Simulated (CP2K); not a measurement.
Crystal: Ta2C.

```
Ta C
1.0
     3.10590    0.00000    0.00000
    -1.55295    2.68979    0.00000
     0.00000    0.00000    4.94640
Ta C
2 1
Direct
  0.66667 0.33333 0.74799
  0.33333 0.66667 0.25201
  0.00000 0.00000 0.00000
```

Base run:

- Program: CP2K 2026.2
- Functional: AM05
- Potentials or basis: POTENTIAL_UZH Ta GTH-PBE-q13, C GTH-PBE-q4; TZVP-MOLOPT-PBE-GTH basis
- Density cutoff: 9184 eV
- k mesh: 10 × 10 × 6
- Occupations: fermi-dirac, width 0.05 eV
- Spin: no spin polarisation

Its results: band gap on the k mesh none (metal or under the smearing width); pressure -4.4 GPa; largest force 0.065 eV/Å.

Problem. After a change of settings the same cell gave: band gap on the k mesh none (metal or under the smearing width); pressure 0.4 GPa; largest force 0.228 eV/Å. Which change was it?
A. functional from AM05 to revPBE
B. functional from AM05 to LDA
C. functional from AM05 to rev-vdW-DF2

Solution. C.

Caveats: the potentials were made for another functional, which shifts forces and pressure; the basis of atomic orbitals isn't converged, which shifts pressures, moduli and gaps.

Runs at the PBE level aren't shown here.

Run times: 6 timed runs behind this (inputs of 3 atoms) needed 1.8 to 5.8 min of wall time each (median 2.5 min), on one thread of Arm Neoverse V2. Launch command: `OMP_NUM_THREADS=1 cp2k.psmp -i ta2c_charges.inp -o ta2c_charges.out`. The hosts were shared with other jobs, which can slow a run.
